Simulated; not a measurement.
# HfO2 (P2_1/c): further runs, part 2 of 2

The steps go on from the part before.

### 3 Band structure, RPBE

input.yaml reads:

```yaml
crystal:
  lattice:
    - [5.118, 0.0, 0.0]
    - [0.0, 5.1857, 0.0]
    - [-0.8586630598, 0.0, 5.2138671406]
  atoms:
    - { symbol: Hf, position: [0.2755, 0.4603, 0.708] }
    - { symbol: Hf, position: [0.7245, 0.9603, 0.792] }
    - { symbol: Hf, position: [0.7245, 0.5397, 0.292] }
    - { symbol: Hf, position: [0.2755, 0.0397, 0.208] }
    - { symbol: O, position: [0.0742, 0.1684, 0.8467] }
    - { symbol: O, position: [0.9258, 0.6684, 0.6533] }
    - { symbol: O, position: [0.9258, 0.8316, 0.1533] }
    - { symbol: O, position: [0.0742, 0.3316, 0.3467] }
    - { symbol: O, position: [0.4487, 0.7419, 0.9801] }
    - { symbol: O, position: [0.5513, 0.2419, 0.5199] }
    - { symbol: O, position: [0.5513, 0.2581, 0.0199] }
    - { symbol: O, position: [0.4487, 0.7581, 0.4801] }
hamiltonian:
  xc: rpbe
  pseudopotentials: { kind: paw }
kpoints:
  mp_grid: { grid: [5, 5, 5] }
  band_path:
    path:
      - [[0.0, 0.0, 0.0], [0.0, 0.0, 0.5], [-0.4327310173, 0.0, 0.5726006525], [-0.5, 0.0, 0.5], [-0.5, 0.5, 0.5], [-0.5672689827, 0.5, 0.4273993475], [-0.5, 0.5, 0.0], [-0.5, 0.0, 0.0], [-0.5672689827, 0.0, 0.4273993475]]
      - [[-0.4327310173, 0.5, 0.5726006525], [0.0, 0.5, 0.5], [0.0, 0.5, 0.0]]
      - [[0.0, 0.0, 0.5], [0.0, 0.5, 0.5]]
    npoints: 10
scf:
  occupations: { method: fermi_dirac, width: 0.05 }
  n_extra_bands: 30
output:
  forces: true
  stress: true
  eigenvalues: true
  fatbands: false
  write_density: true
  write_potential: true
  elf: true
  volumetric_format: npy
```

Potentials or basis: built-in PAW.

The run is started by

```
$ dft run input.yaml --threads 2 --pin off --max-ram 5120MiB --backend cpu --events-out ev --progress --plain --runs-dir out
```

Log:

```text
Warning: RAYON_NUM_THREADS=2 ignored (pool sized by the plan → 2); use --threads N
scf.n_extra_bands = 30 over 76 filled bands (N_el = 152.0): the run solves 106 bands
[... 82 lines left out ...]
  k-point 2: bands = ["-46.0877", "-46.0815", "-46.0721", "-46.0721", "-15.0820", "-15.0633", "-15.0315", "-14.9899", "-14.9711", "-14.8688", "-14.7842", "-14.7794", "-14.7542", "-14.7302", "-14.7138", "-14.7010", "-3.3127", "-2.8040", "-2.4169", "-2.3643", "-2.0189", "-1.9716", "-1.9199", "-1.8004", "4.0450", "4.0468", "4.0609", "4.0623", "4.0648", "4.0713", "4.0730", "4.0741", "4.0770", "4.0799", "4.0816", "4.0849", "4.0877", "4.0886", "4.0911", "4.0932", "4.0949", "4.1005", "4.1016", "4.1024", "4.1150", "4.1183", "4.1302", "4.1325", "4.1374", "4.1431", "4.1488", "4.1638", "9.3404", "9.7209", "9.7314", "10.0218", "10.3274", "10.4577", "10.6152", "10.6870", "10.8143", "11.4611", "11.6162", "11.6921", "11.8472", "12.1713", "12.1717", "12.6349", "12.6562", "12.8709", "13.0258", "13.3568", "13.5753", "13.6113", "13.7165", "13.8985", "19.1277", "19.2562", "19.5405", "19.7206", "20.4671", "20.5622", "21.0592", "21.0976", "21.1711", "21.2390", "21.8731", "21.9413", "22.1480", "22.5079", "23.0141", "23.3002", "23.3708", "23.7920", "24.0011", "24.5867", "24.9732", "25.0121", "27.2571", "27.7377", "28.2322", "28.3694", "28.5103", "28.7718", "29.4624", "30.0576"]
  k-point 38: bands = ["-46.0847", "-46.0815", "-46.0743", "-46.0729", "-15.1443", "-15.1180", "-15.0720", "-15.0321", "-14.9053", "-14.8434", "-14.7888", "-14.7590", "-14.7332", "-14.7223", "-14.6847", "-14.6665", "-3.1301", "-2.8542", "-2.4977", "-2.4583", "-2.0656", "-1.9956", "-1.8051", "-1.7926", "4.0517", "4.0577", "4.0593", "4.0623", "4.0660", "4.0702", "4.0723", "4.0760", "4.0778", "4.0824", "4.0828", "4.0844", "4.0868", "4.0883", "4.0928", "4.0945", "4.0983", "4.0987", "4.1011", "4.1033", "4.1122", "4.1135", "4.1175", "4.1214", "4.1312", "4.1344", "4.1524", "4.1690", "9.5418", "9.7689", "9.9177", "10.1069", "10.2283", "10.3078", "10.4700", "10.5987", "11.1006", "11.4477", "11.6146", "11.8504", "11.9674", "12.0602", "12.4539", "12.6673", "12.7282", "13.0041", "13.0858", "13.1140", "13.3407", "13.3993", "13.5058", "13.6633", "19.0686", "19.2042", "19.6106", "19.8399", "20.2391", "20.2961", "20.5824", "20.7290", "20.9054", "21.2023", "21.7536", "22.0037", "22.3597", "22.4895", "23.0586", "23.5847", "23.7916", "24.2048", "24.3661", "24.8066", "25.2035", "25.7078", "25.9196", "26.4510", "27.1487", "27.4033", "27.8879", "28.2795", "30.2527", "30.4736"]
```

bands.tsv:

```text
[... 137 lines left out ...]
```

rho_z.tsv:

```text
# z_ang	rho[e/angstrom^3]
# format = dft-planar-average/11
# lattice	5.118000000	0.000000000	0.000000000
# lattice	0.000000000	5.185700000	0.000000000
# lattice	-0.858663060	0.000000000	5.213867141
# sites	12
# site	72	0.802075554	2.386977710	3.691417936
# site	72	3.027929857	4.979827710	4.129382775
# site	72	3.457261387	2.798722290	1.522449205
# site	72	1.231407084	0.205872290	1.084484365
# site	8	-0.347274413	0.873271880	4.414581308
# site	8	4.177279823	3.466121880	3.406219403
# site	8	4.606611353	4.312428120	0.799285833
# site	8	0.082057117	1.719578120	1.807647738
# site	8	1.454870935	3.847270830	5.110111185
# site	8	2.375134475	1.254420830	2.710689526
# site	8	2.804466005	1.338429170	0.103755956
# site	8	1.884202465	3.931279170	2.503177614
0.000000	6.512935e-1
0.146781	6.398964e-1
0.293561	6.286251e-1
0.440342	6.715897e-1
0.587122	8.143475e-1
0.733903	1.059691e0
[... 28 lines left out ...]
4.990539	6.286251e-1
5.137319	6.398964e-1
```

Run time: 40 s. Hardware: 2 threads of Intel Xeon Platinum 8259CL at 2.50GHz (Skylake/Cascade Lake), shared host; peak memory 1.2 GiB.

What came out:

| Quantity | Value |
| --- | --- |
| Free energy | -67509.7263 eV |
| Pressure | 10.7 GPa |
| Largest force | 0.503 eV/Å |
| Band gap on the k mesh | 4.29 eV, indirect (least direct gap 4.36 eV) |
| Band gap along the path | 4.24 eV, indirect (least direct gap 4.31 eV) |

Forces on the atoms (eV/Å):
```
Hf   0.218  0.019  0.109
Hf  -0.218  0.019 -0.109
Hf  -0.218 -0.019 -0.109
Hf   0.218 -0.019  0.109
O   -0.425 -0.182 -0.197
O    0.425 -0.182  0.197
O    0.425  0.182  0.197
O   -0.425  0.182 -0.197
O   -0.193  0.029 -0.073
O    0.193  0.029  0.073
O    0.193 -0.029  0.073
O   -0.193 -0.029 -0.073
```

Stress tensor (GPa, compression positive):
```
10.70  0.00  0.70
 0.00 10.16  0.00
 0.70  0.00 11.34
```

Levels at the corners of the path, in eV from the valence-band top:
```csv
point,band 74,band 75,band 76,band 77,band 78,band 79
Γ,-0.47,-0.14,0.00,4.70,5.22,5.41
Y,-0.78,-0.46,-0.46,4.92,4.92,5.34
H,-0.71,-0.62,-0.34,4.47,4.67,5.57
C,-0.92,-0.49,-0.49,4.56,4.56,5.66
E,-0.99,-0.70,-0.70,4.74,4.74,5.43
M1,-0.98,-0.67,-0.67,4.75,4.75,5.46
A,-0.85,-0.56,-0.56,4.95,4.95,5.40
X,-0.53,-0.46,-0.09,4.24,5.28,5.36
H1,-0.71,-0.62,-0.34,4.47,4.67,5.57
M,-0.98,-0.67,-0.67,4.75,4.75,5.46
D,-0.89,-0.59,-0.59,5.10,5.10,5.27
Z,-0.78,-0.40,-0.40,5.22,5.22,5.70
Y,-0.78,-0.46,-0.46,4.92,4.92,5.34
D,-0.89,-0.59,-0.59,5.10,5.10,5.27
```

Caveat: the k mesh misses the band edges, so the gap on the mesh is wider than the one along the path; the pressure holds a Pulay correction of +0.7 GPa for the finite cutoff; spin-orbit coupling is left out, which moves the levels of the heavy elements; the PAW data sets come from PBE, with cores solved anew for the run's functional, which leaves a small shift of forces and pressure.

### 4 Single point, exchange-only PBE, 10.84 Å³/atom (volume scaled by 0.94)

input.yaml reads:

```yaml
crystal:
  lattice:
    - [5.0135217044, 0.0, 0.0]
    - [0.0, 5.079839684, 0.0]
    - [-0.8411344054, 0.0, 5.1074318236]
  atoms:
    - { symbol: Hf, position: [0.2755, 0.4603, 0.708] }
    - { symbol: Hf, position: [0.7245, 0.9603, 0.792] }
    - { symbol: Hf, position: [0.7245, 0.5397, 0.292] }
    - { symbol: Hf, position: [0.2755, 0.0397, 0.208] }
    - { symbol: O, position: [0.0742, 0.1684, 0.8467] }
    - { symbol: O, position: [0.9258, 0.6684, 0.6533] }
    - { symbol: O, position: [0.9258, 0.8316, 0.1533] }
    - { symbol: O, position: [0.0742, 0.3316, 0.3467] }
    - { symbol: O, position: [0.4487, 0.7419, 0.9801] }
    - { symbol: O, position: [0.5513, 0.2419, 0.5199] }
    - { symbol: O, position: [0.5513, 0.2581, 0.0199] }
    - { symbol: O, position: [0.4487, 0.7581, 0.4801] }
hamiltonian:
  xc: { exchange: pbe, correlation: none }
  pseudopotentials: { kind: paw }
kpoints:
  mp_grid: { grid: [5, 5, 5] }
scf:
  occupations: { method: fermi_dirac, width: 0.05 }
output:
  forces: true
  stress: true
  eigenvalues: true
  write_density: true
  write_potential: true
  elf: true
  volumetric_format: npy
```

The run is started by

```
$ dft run input.yaml --threads 2 --pin off --max-ram 5120MiB --backend cpu --events-out ev --progress --plain --runs-dir out
```

It took 18 s on 2 threads of Intel Xeon Platinum 8259CL at 2.50GHz (Skylake/Cascade Lake), shared host; peak memory 0.71 GiB.

It converged, with:

| Quantity | Value |
| --- | --- |
| Free energy | -66912.4368 eV |
| Pressure | 46.6 GPa |
| Largest force | 0.875 eV/Å |
| Band gap on the k mesh | 4.53 eV, indirect (least direct gap 4.57 eV) |

Caveat: odd divisions of the mesh miss points on the zone boundary, where band edges often lie, so the gap on the mesh can be too wide; the pressure holds a Pulay correction of +0.9 GPa for the finite cutoff; spin-orbit coupling is left out, which moves the levels of the heavy elements; the PAW data sets come from PBE, with cores solved anew for the run's functional, which leaves a small shift of forces and pressure.

### 5 Single point, exchange-only PBE, 11.07 Å³/atom (volume scaled by 0.96)

Edit input.yaml of step 4 so:

```diff
@@ -2,5 +2,5 @@
   lattice:
-    - [5.0135217044, 0.0, 0.0]
-    - [0.0, 5.079839684, 0.0]
-    - [-0.8411344054, 0.0, 5.1074318236]
+    - [5.0488293586, 0.0, 0.0]
+    - [0.0, 5.1156143815, 0.0]
+    - [-0.8470580823, 0.0, 5.1434008384]
   atoms:
```

The run is started by

```
$ dft run input.yaml --threads 2 --pin off --max-ram 5120MiB --backend cpu --events-out ev --progress --plain --runs-dir out
```

Wall time 18 s (2 threads of Intel Xeon Platinum 8259CL at 2.50GHz (Skylake/Cascade Lake), shared host); peak memory 0.71 GiB.

The run converged. Its results:

```
Free energy            : -66913.1750 eV
Pressure               : 39.1 GPa
Largest force          : 0.786 eV/Å
Band gap on the k mesh : 4.45 eV, indirect (least direct gap 4.50 eV)
```

Caveat: odd divisions of the mesh miss points on the zone boundary, where band edges often lie, so the gap on the mesh can be too wide; the pressure holds a Pulay correction of +0.9 GPa for the finite cutoff; spin-orbit coupling is left out, which moves the levels of the heavy elements; the PAW data sets come from PBE, with cores solved anew for the run's functional, which leaves a small shift of forces and pressure.

### 6 Single point, exchange-only PBE, 11.30 Å³/atom (volume scaled by 0.98)

Edit input.yaml of step 5 so:

```diff
@@ -2,5 +2,5 @@
   lattice:
-    - [5.0488293586, 0.0, 0.0]
-    - [0.0, 5.1156143815, 0.0]
-    - [-0.8470580823, 0.0, 5.1434008384]
+    - [5.0836499717, 0.0, 0.0]
+    - [0.0, 5.1508955956, 0.0]
+    - [-0.8529000468, 0.0, 5.1788736893]
   atoms:
```

Potentials or basis: built-in PAW.

The run is started by

```
$ dft run input.yaml --threads 2 --pin off --max-ram 5120MiB --backend cpu --events-out ev --progress --plain --runs-dir out
```

It took 18 s on 2 threads of Intel Xeon Platinum 8259CL at 2.50GHz (Skylake/Cascade Lake), shared host; peak memory 0.71 GiB.

The run converged. Its results:

- Free energy: -66913.7912 eV
- Pressure: 32.3 GPa
- Largest force: 0.703 eV/Å
- Band gap on the k mesh: 4.38 eV, indirect (least direct gap 4.43 eV)

Caveat: odd divisions of the mesh miss points on the zone boundary, where band edges often lie, so the gap on the mesh can be too wide; the pressure holds a Pulay correction of +0.9 GPa for the finite cutoff; spin-orbit coupling is left out, which moves the levels of the heavy elements; the PAW data sets come from PBE, with cores solved anew for the run's functional, which leaves a small shift of forces and pressure.

### 7 Single point, exchange-only PBE, 11.53 Å³/atom

Edit input.yaml of step 6 so:

```diff
@@ -2,5 +2,5 @@
   lattice:
-    - [5.0836499717, 0.0, 0.0]
-    - [0.0, 5.1508955956, 0.0]
-    - [-0.8529000468, 0.0, 5.1788736893]
+    - [5.118, 0.0, 0.0]
+    - [0.0, 5.1857, 0.0]
+    - [-0.8586630598, 0.0, 5.2138671406]
   atoms:
@@ -29,5 +29 @@
   eigenvalues: true
-  write_density: true
-  write_potential: true
-  elf: true
-  volumetric_format: npy
```

The run is started by

```
$ dft run input.yaml --threads 2 --pin off --max-ram 5120MiB --backend cpu --events-out ev --progress --plain --runs-dir out
```

It took 15 s on 2 threads of Intel Xeon Platinum 8259CL at 2.50GHz (Skylake/Cascade Lake), shared host; peak memory 0.7 GiB.

It converged, with:

```
Free energy            : -66914.2949 eV
Pressure               : 26.1 GPa
Largest force          : 0.627 eV/Å
Band gap on the k mesh : 4.30 eV, indirect (least direct gap 4.36 eV)
```

Caveat: odd divisions of the mesh miss points on the zone boundary, where band edges often lie, so the gap on the mesh can be too wide; the pressure holds a Pulay correction of +0.9 GPa for the finite cutoff; spin-orbit coupling is left out, which moves the levels of the heavy elements; the PAW data sets come from PBE, with cores solved anew for the run's functional, which leaves a small shift of forces and pressure.

### 8 Single point, exchange-only PBE, 11.76 Å³/atom (volume scaled by 1.02)

Edit input.yaml of step 7 so:

```diff
@@ -2,5 +2,5 @@
   lattice:
-    - [5.118, 0.0, 0.0]
-    - [0.0, 5.1857, 0.0]
-    - [-0.8586630598, 0.0, 5.2138671406]
+    - [5.1518950275, 0.0, 0.0]
+    - [0.0, 5.220043385, 0.0]
+    - [-0.8643497359, 0.0, 5.2483970684]
   atoms:
```

The run is started by

```
$ dft run input.yaml --threads 2 --pin off --max-ram 5120MiB --backend cpu --events-out ev --progress --plain --runs-dir out
```

Run time: 14 s. Hardware: 2 threads of Intel Xeon Platinum 8259CL at 2.50GHz (Skylake/Cascade Lake), shared host; peak memory 0.73 GiB.

The run converged. Its results:

```
Free energy            : -66914.6974 eV
Pressure               : 20.5 GPa
Largest force          : 0.557 eV/Å
Band gap on the k mesh : 4.23 eV, indirect (least direct gap 4.29 eV)
```

Caveat: odd divisions of the mesh miss points on the zone boundary, where band edges often lie, so the gap on the mesh can be too wide; the pressure holds a Pulay correction of +0.9 GPa for the finite cutoff; spin-orbit coupling is left out, which moves the levels of the heavy elements; the PAW data sets come from PBE, with cores solved anew for the run's functional, which leaves a small shift of forces and pressure.

### 9 Single point, exchange-only PBE, 11.99 Å³/atom (volume scaled by 1.04)

Edit input.yaml of step 8 so:

```diff
@@ -2,5 +2,5 @@
   lattice:
-    - [5.1518950275, 0.0, 0.0]
-    - [0.0, 5.220043385, 0.0]
-    - [-0.8643497359, 0.0, 5.2483970684]
+    - [5.1853498288, 0.0, 0.0]
+    - [0.0, 5.2539407204, 0.0]
+    - [-0.8699625537, 0.0, 5.2824785238]
   atoms:
@@ -29 +29,5 @@
   eigenvalues: true
+  write_density: true
+  write_potential: true
+  elf: true
+  volumetric_format: npy
```

Potentials or basis: built-in PAW.

The run is started by

```
$ dft run input.yaml --threads 2 --pin off --max-ram 5120MiB --backend cpu --events-out ev --progress --plain --runs-dir out
```

Run time: 20 s. Hardware: 2 threads of Intel Xeon Platinum 8259CL at 2.50GHz (Skylake/Cascade Lake), shared host; peak memory 0.73 GiB.

The run converged. Its results:

```
Free energy            : -66915.0078 eV
Pressure               : 15.5 GPa
Largest force          : 0.494 eV/Å
Band gap on the k mesh : 4.16 eV, indirect (least direct gap 4.22 eV)
```

Caveat: odd divisions of the mesh miss points on the zone boundary, where band edges often lie, so the gap on the mesh can be too wide; the pressure holds a Pulay correction of +0.8 GPa for the finite cutoff; spin-orbit coupling is left out, which moves the levels of the heavy elements; the PAW data sets come from PBE, with cores solved anew for the run's functional, which leaves a small shift of forces and pressure.

### 10 Single point, exchange-only PBE, 12.22 Å³/atom (volume scaled by 1.06)

Edit input.yaml of step 9 so:

```diff
@@ -2,5 +2,5 @@
   lattice:
-    - [5.1853498288, 0.0, 0.0]
-    - [0.0, 5.2539407204, 0.0]
-    - [-0.8699625537, 0.0, 5.2824785238]
+    - [5.2183784252, 0.0, 0.0]
+    - [0.0, 5.2874062132, 0.0]
+    - [-0.8755038659, 0.0, 5.316125791]
   atoms:
@@ -29,5 +29 @@
   eigenvalues: true
-  write_density: true
-  write_potential: true
-  elf: true
-  volumetric_format: npy
```

The run is started by

```
$ dft run input.yaml --threads 2 --pin off --max-ram 5120MiB --backend cpu --events-out ev --progress --plain --runs-dir out
```

Run time: 15 s. Hardware: 2 threads of Intel Xeon Platinum 8259CL at 2.50GHz (Skylake/Cascade Lake), shared host; peak memory 0.74 GiB.

The run converged. Its results:

```
Free energy            : -66915.2339 eV
Pressure               : 10.8 GPa
Largest force          : 0.438 eV/Å
Band gap on the k mesh : 4.09 eV, indirect (least direct gap 4.16 eV)
```

Caveat: odd divisions of the mesh miss points on the zone boundary, where band edges often lie, so the gap on the mesh can be too wide; the pressure holds a Pulay correction of +0.8 GPa for the finite cutoff; spin-orbit coupling is left out, which moves the levels of the heavy elements; the PAW data sets come from PBE, with cores solved anew for the run's functional, which leaves a small shift of forces and pressure.

### 11 Equation of state, exchange-only PBE

This step only gathers the single runs of the series.

Results:

| Quantity | Value |
| --- | --- |
| Equilibrium volume | 12.86 Å³/atom (rough: see the caveat) |
| Bulk modulus at fixed shape and positions | 192 GPa (rough) |

Energy against volume, from the lowest point:
```csv
volume (Å³/atom),energy (meV/atom)
10.840,233.09
11.070,171.58
11.301,120.23
11.532,78.25
11.762,44.71
11.993,18.85
12.223,0.00
```

Caveat: the potentials were made for another functional, which shifts forces and pressure; the minimum lies near or beyond the end of the volumes run; the cell was scaled at fixed shape and fractional positions, which overstates the stiffness of a crystal with free parameters, most of all of layers and chains.

### 12 Summary

```csv
task,level,points for each segment of the path,gap on the mesh (eV),pressure (GPa),largest force (eV/Å)
band structure,PBE,10,4.21,5.9,0.48
band structure,RPBE,10,4.29,10.7,0.50
equation of state,exchange-only PBE,-,-,-,-
```

Alike in all rows: potentials or basis built-in PAW; no spin polarisation; cell as given; k mesh 5 × 5 × 5; cutoff (eV) 420; smearing fermi-dirac 0.05 eV.

Caveats: the k mesh misses the band edges, so the gap on the mesh is wider than the one along the path (some runs); spin-orbit coupling is left out, which moves the levels of the heavy elements (some runs); the PAW data sets come from PBE, with cores solved anew for the run's functional, which leaves a small shift of forces and pressure (some runs); the potentials were made for another functional, which shifts forces and pressure (some runs); the minimum lies near or beyond the end of the volumes run (some runs); the cell was scaled at fixed shape and fractional positions, which overstates the stiffness of a crystal with free parameters, most of all of layers and chains (some runs).

Absolute energies hang on the potentials; compare differences alone.

### 13 How close it comes

Step 2. A measured gap of HfO2 is 5.54 eV (indirect; quoted in “Temperature dependence of self-trapped exciton luminescence in nanostructured hafnia powder”, 2021, arxiv:2112.02602); the calculated 4.15 eV misses it by -1.39 eV. Spin-orbit coupling on Hf is left out. The value is that of PBE, without temperature or zero-point motion. Semilocal functionals fall short of measured gaps as a rule.

Step 3. A measured gap of HfO2 is 5.54 eV (indirect; quoted in “Temperature dependence of self-trapped exciton luminescence in nanostructured hafnia powder”, 2021, arxiv:2112.02602); the calculated 4.24 eV misses it by -1.30 eV. Spin-orbit coupling on Hf is left out. The value is that of RPBE, without temperature or zero-point motion. Semilocal functionals fall short of measured gaps as a rule.
